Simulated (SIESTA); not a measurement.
Runs of SIESTA 5.4.2 on PbO (Litharge). Symmetry: P4/nmm, No. 129, tetragonal system. The conventional cell has a = 3.990 Å, b = 3.990 Å, c = 5.010 Å, α = 90.00°, β = 90.00°, γ = 90.00°. Pb (site symmetry 4mm) is surrounded by 4 O at 2.33 Å. Around O (site symmetry -4m2) lie 4 Pb at 2.33 Å. 

| task | level | potentials or basis | cell | optimiser | force tolerance | gap on the mesh (eV) | pressure (GPa) | largest force (eV/Å) |
| --- | --- | --- | --- | --- | --- | --- | --- | --- |
| band structure | PBE | PseudoDojo 0.4 standard (PBE files), TZP (energy shift 0.002 Ry) | as given | - | - | 1.41 | 5.0 | 0.37 |
| single point | PBE | PseudoDojo 0.4 standard (PBE files), DZP (energy shift 0.002 Ry) | as given | - | - | 1.40 | 5.6 | 0.45 |
| band structure | vdW-DF-cx | PseudoDojo 0.4 standard (PBE files), DZP (energy shift 0.002 Ry) | as given | - | - | 1.41 | (b) | (a) |
| relaxation of cell and atoms | PBE | PseudoDojo 0.4 standard (PBE files), TZDP (energy shift 0.002 Ry) | relaxed | CG | 0.02 eV/Å | 1.75 | 0.1 | 0.01 |

Alike in all rows: no spin polarisation; k mesh 7 × 7 × 6; smearing fermi-dirac 0.05 eV; grid cutoff 800 Ry; energy shift 0.002 Ry.

Problem. Fill in the values left out.

Solution. (a) 0.35; (b) 2.6.

Caveats: semicore shells carry a single zeta, which can move pressures by several GPa and volumes by a few percent; spin-orbit coupling is left out, which as a rule narrows the gap of such compounds by several tenths of an eV; the basis of atomic orbitals isn't converged, which shifts pressures, moduli and gaps; the mesh misses the band edges, which the band path finds closer together (some runs); an odd mesh through Γ misses points on the zone boundary, where band edges often lie (some runs); the potentials were made for another functional, which shifts forces and pressure (some runs).

A k mesh can miss the band edges, and the runs leave out spin-orbit coupling on Pb.

Not every run made on this cell is shown here.

Wall time of the runs with 4 atoms in the input: PBE band structure, 92 s; PBE single point, 2.1 min; vdW-DF-cx band structure, 2.6 min; PBE cell relaxation, 48 min. They ran on one thread of various AMD EPYC, Arm Neoverse and Intel Xeon processors. Launch command of the longest: `siesta < PbO.fdf > PbO.out 2>&1`. This isn't a like-for-like benchmark. The hosts were shared with other jobs.
